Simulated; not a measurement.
MnPt: the effect of starting spin order

MnPt:

```
CELL_PARAMETERS angstrom
2.83000 0.00000 0.00000
0.00000 2.83000 0.00000
0.00000 0.00000 3.66000
ATOMIC_POSITIONS crystal
Pt 0.50000 0.50000 0.50000
Mn 0.00000 0.00000 0.00000
```

Alike in all runs:

* Program: an electronic-structure code
* Task: single point
* Functional: PBE
* Potentials or basis: built-in PAW
* Cutoff: 420 eV (not typed: the program's choice for these potentials)
* k mesh: 9 × 9 × 7
* Occupations: fermi-dirac, width 0.05 eV

Problem. One run gave: energy over the lowest run 467.1 meV/atom; pressure -20.4 GPa; final net moment 0.00 μB; final largest site moment 0.00 μB. Which starting spin order did it use?
A. random
B. fm
C. spin off

Solution. C.

```csv
starting spin order,spin,starting moments,energy over the lowest run (meV/atom),pressure (GPa),final net moment (μB),final largest site moment (μB)
spin off,no spin polarisation,-,467.1,-20.4,0.00,0.00
fm,"collinear spin, ferromagnetic start","[0.0, 4.0] μB",0.0,4.4,4.16,3.72
random,"collinear spin, random start","[0.0, 4.77] μB",0.0,4.4,4.16,3.72
```

Run times: 3 timed runs behind this (PBE single point; inputs of 2 atoms) needed 1.5 to 4.1 s of wall time each, on 2 threads of Arm Neoverse V2. Launch command: `dft run input.yaml --threads 2 --pin off --max-ram 5632MiB --backend cpu --events-out ev --progress --plain --runs-dir out`. The hosts were shared, and the program was a development build.
